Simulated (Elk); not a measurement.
# Band structure of Li

```
CELL_PARAMETERS angstrom
4.45444 0.00000 0.00000
0.00000 4.45444 0.00000
0.00000 0.00000 4.45444
ATOMIC_POSITIONS crystal
Li 0.87457 0.12543 0.62543
Li 0.37457 0.37457 0.37457
Li 0.12543 0.62543 0.87457
Li 0.62543 0.87457 0.12543
```

Atoms are numbered in the order listed.

Structure from Materials Project entry mp-604313 (possibly hypothetical), not relaxed further.

Method: DFT, PBE, all-electron APW+lo, Dirac cores, scalar-relativistic bands in Elk 11.2.3 with local patches.

Numerical set-up: a Γ-centred 8×8×8 k mesh, Fermi–Dirac smearing of 0.0272 eV, R·Kmax = 8 on the mean sphere radius, lmax = 10, no spin polarisation; no run of a second program bears this one out, and levels, gaps and moments can depend on Elk's basis and start.

Points in fractions of the reciprocal vectors of this cell: Γ (0, 0, 0), X (0, 0.5, 0), M (0.5, 0.5, 0), R (0.5, 0.5, 0.5), X1 (0.5, 0, 0). The path joins them by straight lines in the order Γ–X–M–Γ–R–X–R–M–X1; legs that retrace an earlier one aren't tabulated. Energies are in eV from the Fermi level.

**Question.** Metal or insulator at this level of theory?

**Answer.** No gap opens: metallic or semimetallic.

**Question.** Tabulate bands 2 to 9, counted from the lowest band of the run, along the path.

**Answer.** 
```tsv
k (1/Å)	point	band 2	band 3	band 4	band 5	band 6	band 7	band 8	band 9
0.00	Γ	-47.14	-47.14	-47.14	-3.52	2.18	2.18	2.18	2.37
0.13		-47.14	-47.14	-47.13	-3.47	1.30	2.20	2.20	2.37
0.26		-47.14	-47.14	-47.13	-3.33	0.39	2.22	2.25	2.55
0.38		-47.15	-47.14	-47.13	-3.09	-0.44	2.27	2.31	2.80
0.51		-47.15	-47.13	-47.13	-2.76	-1.17	2.35	2.37	3.11
0.64		-47.16	-47.13	-47.13	-2.33	-1.80	2.40	2.41	3.39
0.71	X	-47.16	-47.13	-47.13	-2.07	-2.07	2.41	2.41	3.46
0.77		-47.16	-47.13	-47.13	-2.06	-2.06	2.37	2.37	3.40
0.90		-47.16	-47.13	-47.13	-1.97	-1.97	1.98	1.98	3.26
1.03		-47.16	-47.13	-47.13	-1.79	-1.79	1.34	1.34	3.34
1.15		-47.16	-47.14	-47.14	-1.53	-1.53	0.68	0.68	3.55
1.28		-47.16	-47.14	-47.14	-1.21	-1.21	0.10	0.10	3.79
1.41	M	-47.16	-47.14	-47.14	-1.00	-1.00	-0.19	-0.19	3.92
1.54		-47.16	-47.14	-47.14	-1.42	-0.94	-0.15	0.31	3.73
1.68		-47.16	-47.14	-47.13	-1.99	-0.76	-0.02	1.11	3.38
1.81		-47.15	-47.14	-47.13	-2.49	-0.47	0.20	1.88	3.03
1.94		-47.15	-47.14	-47.13	-2.89	-0.05	0.51	2.32	2.73
2.08		-47.15	-47.14	-47.13	-3.20	0.49	0.90	2.35	2.50
2.21		-47.14	-47.14	-47.13	-3.40	1.14	1.38	2.28	2.34
2.34		-47.14	-47.14	-47.14	-3.51	1.90	1.93	2.23	2.27
2.41	Γ	-47.14	-47.14	-47.14	-3.52	2.18	2.18	2.18	2.37
2.47		-47.14	-47.14	-47.14	-3.51	1.97	1.99	2.00	2.39
2.60		-47.14	-47.14	-47.13	-3.41	1.36	1.46	1.66	2.76
2.73		-47.15	-47.14	-47.13	-3.22	0.83	1.03	1.36	3.04
2.86		-47.15	-47.14	-47.13	-2.94	0.42	0.70	1.12	3.12
2.99		-47.15	-47.14	-47.13	-2.56	0.12	0.46	0.93	3.00
3.12		-47.15	-47.14	-47.13	-2.09	-0.07	0.30	0.79	2.74
3.24		-47.15	-47.14	-47.14	-1.53	-0.14	0.23	0.67	2.44
3.37		-47.15	-47.14	-47.14	-0.90	-0.12	0.22	0.55	2.14
3.50		-47.15	-47.14	-47.14	-0.26	-0.01	0.23	0.38	1.89
3.63	R	-47.15	-47.15	-47.15	0.17	0.17	0.17	0.17	1.84
3.76		-47.15	-47.14	-47.14	-0.16	-0.16	0.32	0.32	1.87
3.90		-47.15	-47.14	-47.14	-0.64	-0.64	0.50	0.50	1.98
4.03		-47.16	-47.14	-47.14	-1.09	-1.09	0.78	0.78	2.16
4.16		-47.16	-47.14	-47.14	-1.48	-1.48	1.15	1.15	2.40
4.29		-47.16	-47.13	-47.13	-1.77	-1.77	1.60	1.60	2.71
4.43		-47.16	-47.13	-47.13	-1.96	-1.96	2.05	2.05	3.06
4.56		-47.16	-47.13	-47.13	-2.06	-2.06	2.36	2.36	3.39
4.63	X	-47.16	-47.13	-47.13	-2.07	-2.07	2.41	2.41	3.46
5.62	R	-47.15	-47.15	-47.15	0.17	0.17	0.17	0.17	1.84
5.75		-47.15	-47.14	-47.14	-0.10	-0.10	0.25	0.25	2.01
5.88		-47.15	-47.14	-47.14	-0.43	-0.43	0.15	0.15	2.48
6.01		-47.15	-47.14	-47.14	-0.70	-0.70	0.00	0.00	3.00
6.14		-47.16	-47.14	-47.14	-0.89	-0.89	-0.12	-0.12	3.51
6.27		-47.16	-47.14	-47.14	-0.99	-0.99	-0.18	-0.18	3.87
6.33	M	-47.16	-47.14	-47.14	-1.00	-1.00	-0.19	-0.19	3.92
6.39		-47.16	-47.14	-47.14	-1.06	-1.06	-0.12	-0.12	3.89
6.51		-47.16	-47.14	-47.14	-1.33	-1.33	0.30	0.30	3.70
6.62		-47.16	-47.14	-47.14	-1.61	-1.61	0.86	0.87	3.47
6.74		-47.16	-47.13	-47.13	-1.83	-1.83	1.48	1.48	3.30
6.86		-47.16	-47.13	-47.13	-1.99	-1.99	2.05	2.05	3.26
6.98		-47.16	-47.13	-47.13	-2.06	-2.06	2.37	2.37	3.41
7.03	X1	-47.16	-47.13	-47.13	-2.07	-2.07	2.41	2.41	3.46
```

Time and hardware: the Elk run behind this (4 atoms in its input) took 14 min of wall time on one thread of Intel Xeon Platinum 8375C (Ice Lake). The command was `OMP_NUM_THREADS=1 elk`. The host was shared with other jobs.
